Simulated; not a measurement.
## NbRu under changes of volume

One of the cells (15.210 Å³/atom); the others are scaled copies at fixed shape and fractional positions:

```
Ru Nb
1.0
     3.00000    0.00000    0.00000
     0.00000    3.00000    0.00000
     0.00000    0.00000    3.38000
Ru Nb
1 1
Direct
  0.50000 0.50000 0.50000
  0.00000 0.00000 0.00000
```

- Program: an electronic-structure code
- Functional: r2SCAN
- Potentials or basis: all-electron LAPW, scalar-relativistic
- Cutoff: 256 eV (chosen from the basis error)
- Basis error allowed: 0.001 eV/atom
- k mesh: 9 × 9 × 8
- Occupations: fermi-dirac, width 0.05 eV
- Spin: no spin polarisation

```tsv
volume (Å³/atom)	energy over the lowest point (meV/atom)	pressure (GPa)
14.297	?	?
14.602	77.04	22.5
14.906	40.85	15.9
15.210	16.69	9.8
15.514	3.40	4.4
15.818	0.00	-0.6
16.123	5.52	-5.0
```

**Question.** What does the run at 14.297 Å³/atom give?

**Answer.** Energy over the lowest point 126.47 meV/atom; pressure 29.9 GPa.

Worked out: A Birch-Murnaghan fit of order 3 (a polynomial in V^(-2/3)) to the other rows has its minimum at 15.78 Å³/atom with B0 = V·E''(V) = 247 GPa and B' = 4.1 at fixed shape and positions, which overstates the stiffness. It gives 126.73 meV/atom at 14.297 Å³/atom, against the run's 126.47, and -dE/dV = 29.9 GPa, against 29.9.

Energies are extrapolated to zero smearing.

The runs don't all hold the same shells in valence.

Run times: 7 timed runs behind this (r2SCAN single point; inputs of 2 atoms) needed 18 to 21 s of wall time each (median 20 s), on one thread of AMD EPYC 7R13 (Zen 3). Launch command: `dft run input.yaml --threads 1 --pin off --max-ram 3072MiB --backend cpu --events-out ev --progress --plain --runs-dir out`. The hosts were shared, and the program was a development build.
